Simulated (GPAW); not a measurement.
# BaO (Fm-3m) in GPAW: further runs

Runs on BaO. Level: PBE. Tasks: single point.

All numbers are computed with GPAW 26.7.0; they aren't measurements. Logs are shortened: lines on timing, memory, paths and dates and some standing lists are left out, and cuts for length are marked. The log counts tension as positive stress, the text compression.

## 1. The crystal as given

It takes space group Fm-3m (No. 225, cubic). Conventional cell: a = 5.500 Å, b = 5.500 Å, c = 5.500 Å, α = 90.00°, β = 90.00°, γ = 90.00°. Around Ba (site symmetry m-3m) lie 6 O at 2.75 Å. Around O (site symmetry m-3m) lie 6 Ba at 2.75 Å.

## 2. Single point, PBE

Input file run.py:

```python
from ase import Atoms
from ase.dft.bandgap import bandgap
from ase.io import write
from ase.units import GPa
from gpaw import GPAW, PW

atoms = Atoms(['Ba', 'O'],
              cell=[[0.0, 2.75, 2.75],
                    [2.75, 0.0, 2.75],
                    [2.75, 2.75, 0.0]],
              scaled_positions=[[0.0, 0.0, 0.0],
                                [0.5, 0.5, 0.5]],
              pbc=True)

calc = GPAW(mode=PW(600),
            xc='PBE',
            kpts={'size': (7, 7, 7), 'gamma': True},
            occupations={'name': 'fermi-dirac', 'width': 0.05},
            nbands=16,
            maxiter=120,
            txt='gpaw.txt')
atoms.calc = calc
energy = atoms.get_potential_energy()
forces = atoms.get_forces()
stress = atoms.get_stress()
calc.write('gs.gpw')
write('result.traj', atoms)
print(f'Energy: {energy:.6f} eV')
print('Forces (eV/A):')
print(forces.round(4))
print('Stress (GPa):', (stress / GPa).round(3))
print('Fermi level:', round(calc.get_fermi_level(), 4), 'eV')
print(f'Gap: {bandgap(calc)[0]:.4f} eV, direct: {bandgap(calc, direct=True)[0]:.4f} eV')
```

Potentials or basis: GPAW PAW data sets (gpaw-data 1.2.1), pw.

Run with:

```bash
OMP_NUM_THREADS=1 python run.py
```

gpaw.txt:

```text
__  _  _
 | _ |_)|_||  |
 |__||  | ||/\| - 26.7.0

Input parameters:
  mode=PW(ecut=600.0),
  kpts=MonkhorstPack(size=(7, 7, 7), gamma=True),
  maxiter=120,
  nbands=16,
  occupations=Occupations(name='fermi-dirac', width=0.05),
  xc=XC(name='PBE')

Diagonalizing LCAO Hamiltonian
Converting LCAO to pw mode

                O

       Ba

Atoms  # Å, Bohr magnetons
|   | symbol |        x |        y |        z |    initial magnetic moments |
|---|--------|----------|----------|----------|-----------------------------|
| 0 |     Ba | 0.000000 | 0.000000 | 0.000000 | ( 0.0000,  0.0000,  0.0000) |
| 1 |      O | 2.750000 | 2.750000 | 2.750000 | ( 0.0000,  0.0000,  0.0000) |

Unit cell  # Å
| periodic |        x |        y |        z |  lengths |    angles |
|----------|----------|----------|----------|----------|-----------|
|      yes | 0.000000 | 2.750000 | 2.750000 | 3.889087 | 60.000000 |
|      yes | 2.750000 | 0.000000 | 2.750000 | 3.889087 | 60.000000 |
|      yes | 2.750000 | 2.750000 | 0.000000 | 3.889087 | 60.000000 |

Number of symmetries: 48
Symmetry operations  # r_c * U_cc + t_c -> r_c
|    | kind |            matrix            |
|----|------|------------------------------|
|  0 |  σ   |  1, 0, 0,  1, 0,-1,  1,-1, 0 |
|  1 |  C2  |  1, 0, 0,  1,-1, 0,  1, 0,-1 |
|  2 |  E   |  1, 0, 0,  0, 1, 0,  0, 0, 1 |
|  3 |  σ   |  1, 0, 0,  0, 0, 1,  0, 1, 0 |
|  4 |  C4  |  1, 0,-1,  1, 0, 0,  1,-1, 0 |
|  5 |  S6  |  1, 0,-1,  1,-1, 0,  1, 0, 0 |
|  6 |  σ   |  1, 0,-1,  0, 1,-1,  0, 0,-1 |
|  7 |  C3  |  1, 0,-1,  0, 0,-1,  0, 1,-1 |
|  8 |  S6  |  1,-1, 0,  1, 0, 0,  1, 0,-1 |
|  9 |  C4  |  1,-1, 0,  1, 0,-1,  1, 0, 0 |
| 10 |  C3  |  1,-1, 0,  0,-1, 1,  0,-1, 0 |
| 11 |  σ   |  1,-1, 0,  0,-1, 0,  0,-1, 1 |
| 12 |  σ   |  0, 1, 0,  1, 0, 0,  0, 0, 1 |
| 13 |  C4  |  0, 1, 0,  0, 1,-1, -1, 1, 0 |
| 14 |  C3  |  0, 1, 0,  0, 0, 1,  1, 0, 0 |
| 15 |  S6  |  0, 1, 0, -1, 1, 0,  0, 1,-1 |
| 16 |  C2  |  0, 1,-1,  1, 0,-1,  0, 0,-1 |
| 17 |  σ   |  0, 1,-1,  0, 1, 0, -1, 1, 0 |
| 18 |  S4  |  0, 1,-1,  0, 0,-1,  1, 0,-1 |
| 19 |  C4  |  0, 1,-1, -1, 1, 0,  0, 1, 0 |
| 20 |  C3  |  0, 0, 1,  1, 0, 0,  0, 1, 0 |
| 21 |  σ   |  0, 0, 1,  0, 1, 0,  1, 0, 0 |
| 22 |  S6  |  0, 0, 1,  0,-1, 1, -1, 0, 1 |
| 23 |  C4  |  0, 0, 1, -1, 0, 1,  0,-1, 1 |
| 24 |  S4  |  0, 0,-1,  1, 0,-1,  0, 1,-1 |
| 25 |  C3  |  0, 0,-1,  0, 1,-1,  1, 0,-1 |
| 26 |  C2  |  0, 0,-1,  0,-1, 0, -1, 0, 0 |
| 27 |  S6  |  0, 0,-1, -1, 0, 0,  0,-1, 0 |
| 28 |  S4  |  0,-1, 1,  1,-1, 0,  0,-1, 0 |
| 29 |  C4  |  0,-1, 1,  0, 0, 1, -1, 0, 1 |
| 30 |  C2  |  0,-1, 1,  0,-1, 0,  1,-1, 0 |
| 31 |  σ   |  0,-1, 1, -1, 0, 1,  0, 0, 1 |
| 32 |  C3  |  0,-1, 0,  1,-1, 0,  0,-1, 1 |
| 33 |  S6  |  0,-1, 0,  0, 0,-1, -1, 0, 0 |
| 34 |  S4  |  0,-1, 0,  0,-1, 1,  1,-1, 0 |
| 35 |  C2  |  0,-1, 0, -1, 0, 0,  0, 0,-1 |
| 36 |  C2  | -1, 1, 0,  0, 1, 0,  0, 1,-1 |
| 37 |  S6  | -1, 1, 0,  0, 1,-1,  0, 1, 0 |
| 38 |  S4  | -1, 1, 0, -1, 0, 1, -1, 0, 0 |
| 39 |  C3  | -1, 1, 0, -1, 0, 0, -1, 0, 1 |
| 40 |  S6  | -1, 0, 1,  0, 0, 1,  0,-1, 1 |
| 41 |  C2  | -1, 0, 1,  0,-1, 1,  0, 0, 1 |
| 42 |  C3  | -1, 0, 1, -1, 1, 0, -1, 0, 0 |
| 43 |  S4  | -1, 0, 1, -1, 0, 0, -1, 1, 0 |
| 44 |  C2  | -1, 0, 0,  0, 0,-1,  0,-1, 0 |
| 45 |  i   | -1, 0, 0,  0,-1, 0,  0, 0,-1 |
| 46 |  σ   | -1, 0, 0, -1, 1, 0, -1, 0, 1 |
| 47 |  C2  | -1, 0, 0, -1, 0, 1, -1, 1, 0 |

BZ-sampling:
  Number of BZ points: 343
  Number of IBZ points: 20

  Monkhorst-Pack size: [7, 7, 7]
  Monkhorst-Pack shift: [0, 0, 0]

K-points  # in reciprocal-cell coordinates
|     |                                coordinates |     weight |
|-----|--------------------------------------------|------------|
|   0 | (  0.00000000,   0.00000000,   0.00000000) | 0.00291545 |
|   1 | (  0.14285714,   0.14285714,   0.00000000) | 0.01749271 |
|   2 | (  0.14285714,   0.14285714,   0.14285714) | 0.02332362 |
|   3 | (  0.28571429,   0.14285714,   0.14285714) | 0.03498542 |
|   4 | (  0.28571429,   0.28571429,   0.00000000) | 0.01749271 |
|   5 | (  0.28571429,   0.28571429,   0.14285714) | 0.06997085 |
|   6 | (  0.28571429,   0.28571429,   0.28571429) | 0.02332362 |
|   7 | (  0.42857143,  -0.28571429,  -0.28571429) | 0.03498542 |
|   8 | (  0.42857143,   0.28571429,  -0.42857143) | 0.13994169 |
|   9 | (  0.42857143,   0.28571429,  -0.28571429) | 0.06997085 |
| ... |                                            |            |
|  19 | (  0.42857143,   0.42857143,   0.42857143) | 0.02332362 |

Plane wave coefficients: 1411
Cutoff: 600.0 eV

Spin-components: 1 (collinear spins)
Bands:           16
Projectors:      11
Spin-degeneracy: 2
Datatype:        complex128

Parallelization:
  kpt:    1
  domain: 1
  band:   1

Density:
  Valence electrons: 16.0
  Components: 1
  Grid points: [24 24 24]
  Charge: 0.0  # |e|

Potential:
  Grid points: [24 24 24]

species:
  Ba:
    name:    Barium
    Z:       56.0
    valence: 10
    core:    46
    charge:  0.0  # [|e|]
    compensation charges:
      type: gauss
      rc: 0.37  # [Å]
      lmax: 2
    cutoffs:
      filter: 2.06  # [Å]
      core: 2.33  # [Å]
    projectors
    | kind |    occ | energy [eV] | rcut [Å] |
    |------|--------|-------------|----------|
    |   5s |  2.000 |     -33.644 |    1.164 |
    |   6s |  2.000 |      -3.229 |    1.164 |
    |   5p |  6.000 |     -18.744 |    1.164 |
    |    p |        |       0.000 |    1.164 |
    |    d |        |       0.000 |    1.164 |
    |    d |        |      27.211 |    1.164 |

    Using partial waves for Ba as LCAO basis

  O:
    name:    Oxygen
    Z:       8.0
    valence: 6
    core:    2
    charge:  0.0  # [|e|]
    compensation charges:
      type: gauss
      rc: 0.21  # [Å]
      lmax: 2
    cutoffs:
      filter: 1.17  # [Å]
      core: 0.83  # [Å]
    projectors
    | kind |    occ | energy [eV] | rcut [Å] |
    |------|--------|-------------|----------|
    |   2s |  2.000 |     -23.961 |    0.688 |
    |   2p |  4.000 |      -9.029 |    0.598 |
    |    s |        |       3.251 |    0.688 |
    |    p |        |      18.182 |    0.598 |
    |    d |        |       0.000 |    0.619 |

    Using partial waves for O as LCAO basis

Reference energy: -223318.694812  # eV

eigensolver:
  PPCG
  Converge bands: occupied
  niter=2

density mixing:
  MSR1-Mixer
  Pratt-step length: 0.05
  Maximum mixing coefficient: 0.75
  Old densities: 10
  SVD Regularization: 0.005
  Good broyden scale: 1.0
  Trust region scale: 1.0
  Backstep threshold: 4.0
  History deletion threshold: 6.0
  Fourier metric: weight=20.0, sigma=0.015

occupation numbers:
  Fermi-Dirac:
    width: 0.0500  # eV

poisson solver:
  ecut: 4800.0  # eV

xc functional:
  name: PBE with 2 nearest neighbor stencil

convergence criteria:
- Maximum [total energy] change in last 3 cyles: 0.0005 eV / valence electron
- Maximum integral of absolute [dens]ity change: 0.0001 electrons / valence electron
- Maximum integral of absolute [eigenst]ate change: 4e-08 eV^2 / valence electron
maximum number of iterations: 120

SCF iterations
|iter     | |      energy | eigst |  dens |
|---------|-|-------------|-------|-------|
|iter:   1| |  -13.750328 | +0.30 |       |
|iter:   2| |  -13.174370 | -2.01 | -0.89 |
|iter:   3| |  -11.950505 | -1.32 | -0.95 |
|iter:   4| |  -11.912165 | -2.35 | -1.39 |
|iter:   5| |  -11.914227 | -3.11 | -1.62 |
|iter:   6| |  -11.913294c| -4.22 | -2.37 |
|iter:   7| |  -11.913484c| -4.68 | -2.78 |
|iter:   8| |  -11.913483c| -6.47 | -3.44 |
|iter:   9| |  -11.913484c| -7.28 | -4.08c|
|iter:  10| |  -11.913484c| -7.90c| -4.86c|

Converged in 10 steps
Energy contributions relative to reference atoms: (reference = -223318.694812)

Energy contributions:
  Kinetic:          16.066698
  Coulomb:         -13.161378
  Zero:              0.096915
  External:          0.000000
  Xc:              -14.915719
  Entropy:          -0.000000
  Spinorbit:         0.000000
  ----------------------------
  Free energy:     -11.913484
  Extrapolated:    -11.913484

dipole moment: (-33.283468, -33.283468, -33.283468)  # |e|*Ang

Fermi level: 8.343
Eigenvalues  # (at kpt = [0.000, 0.000, 0.000])
| band index |      eig [eV] | occ [0-2] |
|------------|---------------|-----------|
|          0 |       -18.489 |     2.000 |
|          1 |        -7.671 |     2.000 |
|          2 |        -2.991 |     2.000 |
|          3 |        -2.991 |     2.000 |
|          4 |        -2.991 |     2.000 |
|          5 |         6.953 |     2.000 |
[... 8 lines left out ...]
|         14 |        17.079 |     0.000 |
|         15 |        26.002 |     0.000 |

Gap: 2.064 eV
Transition (v -> c):
  (s=0, k=15, n=7, [0.43, 0.43, -0.14]) -> (s=0, k=16, n=8, [0.43, 0.43, 0.00])
Direct/indirect transitions are different
Direct gap: 2.241 eV
Transition at: (s=0, k=16, n=7, [0.43, 0.43, 0.00])

Forces  # eV/Ang
|       x |        y |        z |
|---------|----------|----------|
| 0.00000 | -0.00000 | -0.00000 |  # Ba   0
| 0.00000 |  0.00000 |  0.00000 |  # O    1

Stress tensor  # eV/Ang^3
|         x |         y |         z |
|-----------|-----------|-----------|
| -0.013066 |  0.000000 |  0.000000 |
|  0.000000 | -0.013066 |  0.000000 |
|  0.000000 |  0.000000 | -0.013066 |

# Writing to gs.gpw (mode='')
```

Run time: 11 s. Hardware: 1 thread of Intel Xeon Platinum 8488C (Sapphire Rapids), shared host; peak memory 0.15 GiB.

What came out:

```
Free energy            : -11.9135 eV
Pressure               : 2.1 GPa
Band gap on the k mesh : 2.06 eV, indirect (least direct gap 2.24 eV)
```

Levels at points of the mesh, in eV from the valence-band top:
```tsv
k point	band 4	band 5	band 6	band 7	band 8	band 9	band 10	band 11	band 12
(0.00, 0.00, 0.00)	-10.32	-10.32	-0.38	-0.38	-0.38	3.71	4.74	4.74	4.74
```

Caveat: the cutoff is short for stress and forces, so pressures can be off by a GPa or more; spin-orbit coupling is left out, which moves the levels of the heavy elements; an odd mesh through Γ misses points on the zone boundary, where band edges often lie.

## 3. Single point, PBE

run.py is that of step 2.

Potentials or basis: GPAW PAW data sets (gpaw-data 1.2.1), pw.

Run with:

```bash
OMP_NUM_THREADS=1 python run.py
```

gpaw.txt:

```text
__  _  _
 | _ |_)|_||  |
 |__||  | ||/\| - 26.7.0

Input parameters:
  mode=PW(ecut=600.0),
  kpts=MonkhorstPack(size=(7, 7, 7), gamma=True),
  maxiter=120,
  nbands=16,
  occupations=Occupations(name='fermi-dirac', width=0.05),
  xc=XC(name='PBE')

Diagonalizing LCAO Hamiltonian
Converting LCAO to pw mode

                O

       Ba

Atoms  # Å, Bohr magnetons
|   | symbol |        x |        y |        z |    initial magnetic moments |
|---|--------|----------|----------|----------|-----------------------------|
| 0 |     Ba | 0.000000 | 0.000000 | 0.000000 | ( 0.0000,  0.0000,  0.0000) |
| 1 |      O | 2.750000 | 2.750000 | 2.750000 | ( 0.0000,  0.0000,  0.0000) |

Unit cell  # Å
| periodic |        x |        y |        z |  lengths |    angles |
|----------|----------|----------|----------|----------|-----------|
|      yes | 0.000000 | 2.750000 | 2.750000 | 3.889087 | 60.000000 |
|      yes | 2.750000 | 0.000000 | 2.750000 | 3.889087 | 60.000000 |
[... 202 lines left out ...]

Energy contributions:
  Kinetic:          16.066698
  Coulomb:         -13.161378
  Zero:              0.096915
  External:          0.000000
  Xc:              -14.915719
  Entropy:          -0.000000
  Spinorbit:         0.000000
  ----------------------------
  Free energy:     -11.913484
  Extrapolated:    -11.913484

dipole moment: (-33.283468, -33.283468, -33.283468)  # |e|*Ang

Fermi level: 8.343
Eigenvalues  # (at kpt = [0.000, 0.000, 0.000])
| band index |      eig [eV] | occ [0-2] |
|------------|---------------|-----------|
|          0 |       -18.489 |     2.000 |
|          1 |        -7.671 |     2.000 |
|          2 |        -2.991 |     2.000 |
|          3 |        -2.991 |     2.000 |
|          4 |        -2.991 |     2.000 |
|          5 |         6.953 |     2.000 |
[... 8 lines left out ...]
|         14 |        17.079 |     0.000 |
|         15 |        26.002 |     0.000 |

Gap: 2.064 eV
Transition (v -> c):
  (s=0, k=15, n=7, [0.43, 0.43, -0.14]) -> (s=0, k=16, n=8, [0.43, 0.43, 0.00])
Direct/indirect transitions are different
Direct gap: 2.241 eV
Transition at: (s=0, k=16, n=7, [0.43, 0.43, 0.00])

Forces  # eV/Ang
|       x |        y |       z |
|---------|----------|---------|
| 0.00000 | -0.00000 | 0.00000 |  # Ba   0
| 0.00000 | -0.00000 | 0.00000 |  # O    1

Stress tensor  # eV/Ang^3
|         x |         y |         z |
|-----------|-----------|-----------|
| -0.013066 | -0.000000 | -0.000000 |
| -0.000000 | -0.013066 |  0.000000 |
| -0.000000 |  0.000000 | -0.013066 |

# Writing to gs.gpw (mode='')
```

stdout:

```text
Energy: -11.913484 eV
Forces (eV/A):
[[ 0. -0.  0.]
 [ 0. -0.  0.]]
Stress (GPa): [-2.093 -2.093 -2.093  0.    -0.    -0.   ]
Fermi level: 8.3432 eV
Gap: 2.0636 eV, direct: 2.2408 eV
```

Wall time 12 s (1 thread of Arm Neoverse V1, shared host); peak memory 0.15 GiB.

Results:

```
Free energy            : -11.9135 eV
Pressure               : 2.1 GPa
Band gap on the k mesh : 2.06 eV, indirect (least direct gap 2.24 eV)
```

Caveat: the cutoff is short for stress and forces, so pressures can be off by a GPa or more; spin-orbit coupling is left out, which moves the levels of the heavy elements; an odd mesh through Γ misses points on the zone boundary, where band edges often lie.

## 4. Single point, PBE

run.py, as its differences from that of step 3:

```diff
@@ -14,3 +14,3 @@
 
-calc = GPAW(mode=PW(600),
+calc = GPAW(mode=PW(550),
             xc='PBE',
```

Potentials or basis: GPAW PAW data sets (gpaw-data 1.2.1), pw.

Run with:

```bash
OMP_NUM_THREADS=1 python run.py
```

gpaw.txt:

```text
__  _  _
 | _ |_)|_||  |
 |__||  | ||/\| - 26.7.0

Input parameters:
  mode=PW(ecut=550.0),
  kpts=MonkhorstPack(size=(7, 7, 7), gamma=True),
  maxiter=120,
  nbands=16,
  occupations=Occupations(name='fermi-dirac', width=0.05),
  xc=XC(name='PBE')

Diagonalizing LCAO Hamiltonian
Converting LCAO to pw mode

                O

       Ba

Atoms  # Å, Bohr magnetons
|   | symbol |        x |        y |        z |    initial magnetic moments |
|---|--------|----------|----------|----------|-----------------------------|
| 0 |     Ba | 0.000000 | 0.000000 | 0.000000 | ( 0.0000,  0.0000,  0.0000) |
| 1 |      O | 2.750000 | 2.750000 | 2.750000 | ( 0.0000,  0.0000,  0.0000) |

Unit cell  # Å
| periodic |        x |        y |        z |  lengths |    angles |
|----------|----------|----------|----------|----------|-----------|
|      yes | 0.000000 | 2.750000 | 2.750000 | 3.889087 | 60.000000 |
|      yes | 2.750000 | 0.000000 | 2.750000 | 3.889087 | 60.000000 |
|      yes | 2.750000 | 2.750000 | 0.000000 | 3.889087 | 60.000000 |

Number of symmetries: 48
Symmetry operations  # r_c * U_cc + t_c -> r_c
|    | kind |            matrix            |
|----|------|------------------------------|
|  0 |  σ   |  1, 0, 0,  1, 0,-1,  1,-1, 0 |
|  1 |  C2  |  1, 0, 0,  1,-1, 0,  1, 0,-1 |
|  2 |  E   |  1, 0, 0,  0, 1, 0,  0, 0, 1 |
|  3 |  σ   |  1, 0, 0,  0, 0, 1,  0, 1, 0 |
|  4 |  C4  |  1, 0,-1,  1, 0, 0,  1,-1, 0 |
|  5 |  S6  |  1, 0,-1,  1,-1, 0,  1, 0, 0 |
|  6 |  σ   |  1, 0,-1,  0, 1,-1,  0, 0,-1 |
|  7 |  C3  |  1, 0,-1,  0, 0,-1,  0, 1,-1 |
|  8 |  S6  |  1,-1, 0,  1, 0, 0,  1, 0,-1 |
|  9 |  C4  |  1,-1, 0,  1, 0,-1,  1, 0, 0 |
| 10 |  C3  |  1,-1, 0,  0,-1, 1,  0,-1, 0 |
| 11 |  σ   |  1,-1, 0,  0,-1, 0,  0,-1, 1 |
| 12 |  σ   |  0, 1, 0,  1, 0, 0,  0, 0, 1 |
| 13 |  C4  |  0, 1, 0,  0, 1,-1, -1, 1, 0 |
| 14 |  C3  |  0, 1, 0,  0, 0, 1,  1, 0, 0 |
| 15 |  S6  |  0, 1, 0, -1, 1, 0,  0, 1,-1 |
| 16 |  C2  |  0, 1,-1,  1, 0,-1,  0, 0,-1 |
| 17 |  σ   |  0, 1,-1,  0, 1, 0, -1, 1, 0 |
| 18 |  S4  |  0, 1,-1,  0, 0,-1,  1, 0,-1 |
| 19 |  C4  |  0, 1,-1, -1, 1, 0,  0, 1, 0 |
| 20 |  C3  |  0, 0, 1,  1, 0, 0,  0, 1, 0 |
| 21 |  σ   |  0, 0, 1,  0, 1, 0,  1, 0, 0 |
| 22 |  S6  |  0, 0, 1,  0,-1, 1, -1, 0, 1 |
| 23 |  C4  |  0, 0, 1, -1, 0, 1,  0,-1, 1 |
| 24 |  S4  |  0, 0,-1,  1, 0,-1,  0, 1,-1 |
| 25 |  C3  |  0, 0,-1,  0, 1,-1,  1, 0,-1 |
| 26 |  C2  |  0, 0,-1,  0,-1, 0, -1, 0, 0 |
| 27 |  S6  |  0, 0,-1, -1, 0, 0,  0,-1, 0 |
| 28 |  S4  |  0,-1, 1,  1,-1, 0,  0,-1, 0 |
| 29 |  C4  |  0,-1, 1,  0, 0, 1, -1, 0, 1 |
| 30 |  C2  |  0,-1, 1,  0,-1, 0,  1,-1, 0 |
| 31 |  σ   |  0,-1, 1, -1, 0, 1,  0, 0, 1 |
| 32 |  C3  |  0,-1, 0,  1,-1, 0,  0,-1, 1 |
| 33 |  S6  |  0,-1, 0,  0, 0,-1, -1, 0, 0 |
| 34 |  S4  |  0,-1, 0,  0,-1, 1,  1,-1, 0 |
| 35 |  C2  |  0,-1, 0, -1, 0, 0,  0, 0,-1 |
[... 106 lines left out ...]

    Using partial waves for O as LCAO basis

Reference energy: -223318.694812  # eV

eigensolver:
  PPCG
  Converge bands: occupied
  niter=2

density mixing:
  MSR1-Mixer
  Pratt-step length: 0.05
  Maximum mixing coefficient: 0.75
  Old densities: 10
  SVD Regularization: 0.005
  Good broyden scale: 1.0
  Trust region scale: 1.0
  Backstep threshold: 4.0
  History deletion threshold: 6.0
  Fourier metric: weight=20.0, sigma=0.015

occupation numbers:
  Fermi-Dirac:
    width: 0.0500  # eV

poisson solver:
  ecut: 4400.0  # eV

xc functional:
  name: PBE with 2 nearest neighbor stencil

convergence criteria:
- Maximum [total energy] change in last 3 cyles: 0.0005 eV / valence electron
- Maximum integral of absolute [dens]ity change: 0.0001 electrons / valence electron
- Maximum integral of absolute [eigenst]ate change: 4e-08 eV^2 / valence electron
maximum number of iterations: 120

SCF iterations
|iter     | |      energy | eigst |  dens |
|---------|-|-------------|-------|-------|
|iter:   1| |  -13.616363 | +0.21 |       |
|iter:   2| |  -13.050318 | -2.05 | -0.89 |
|iter:   3| |  -11.841293 | -1.36 | -0.95 |
|iter:   4| |  -11.803711 | -2.43 | -1.39 |
|iter:   5| |  -11.805289 | -3.11 | -1.62 |
|iter:   6| |  -11.804520c| -4.26 | -2.36 |
|iter:   7| |  -11.804724c| -4.67 | -2.78 |
|iter:   8| |  -11.804724c| -6.46 | -3.44 |
|iter:   9| |  -11.804724c| -7.25 | -4.08c|
|iter:  10| |  -11.804724c| -7.91c| -4.86c|

Converged in 10 steps
Energy contributions relative to reference atoms: (reference = -223318.694812)

Energy contributions:
  Kinetic:          15.343757
  Coulomb:         -12.316179
  Zero:              0.045204
  External:          0.000000
  Xc:              -14.877506
  Entropy:          -0.000000
  Spinorbit:         0.000000
  ----------------------------
  Free energy:     -11.804724
  Extrapolated:    -11.804724

dipole moment: (-33.283640, -33.283640, -33.283640)  # |e|*Ang

Fermi level: 8.337
Eigenvalues  # (at kpt = [0.000, 0.000, 0.000])
| band index |      eig [eV] | occ [0-2] |
|------------|---------------|-----------|
|          0 |       -18.488 |     2.000 |
|          1 |        -7.688 |     2.000 |
|          2 |        -2.990 |     2.000 |
|          3 |        -2.990 |     2.000 |
|          4 |        -2.990 |     2.000 |
|          5 |         6.952 |     2.000 |
[... 8 lines left out ...]
|         14 |        17.080 |     0.000 |
|         15 |        26.004 |     0.000 |

Gap: 2.061 eV
Transition (v -> c):
  (s=0, k=15, n=7, [0.43, 0.43, -0.14]) -> (s=0, k=16, n=8, [0.43, 0.43, 0.00])
Direct/indirect transitions are different
Direct gap: 2.243 eV
Transition at: (s=0, k=16, n=7, [0.43, 0.43, 0.00])

Forces  # eV/Ang
|       x |        y |        z |
|---------|----------|----------|
| 0.00000 | -0.00000 |  0.00000 |  # Ba   0
| 0.00000 |  0.00000 | -0.00000 |  # O    1

Stress tensor  # eV/Ang^3
|         x |         y |         z |
|-----------|-----------|-----------|
|  0.000317 | -0.000000 | -0.000000 |
| -0.000000 |  0.000317 | -0.000000 |
| -0.000000 | -0.000000 |  0.000317 |

# Writing to gs.gpw (mode='')
```

It took 12 s on 1 thread of Arm Neoverse V1, shared host; peak memory 0.14 GiB.

These settings aren't checked as converged: the numbers below hold their error.

What came out:

```yaml
Free_energy: -11.8047 eV
Pressure: -0.1 GPa
Band_gap_on_the_k_mesh: 2.06 eV, indirect (least direct gap 2.24 eV)
```

Caveat: the cutoff is short for stress and forces, so pressures can be off by a GPa or more; spin-orbit coupling is left out, which moves the levels of the heavy elements; an odd mesh through Γ misses points on the zone boundary, where band edges often lie.
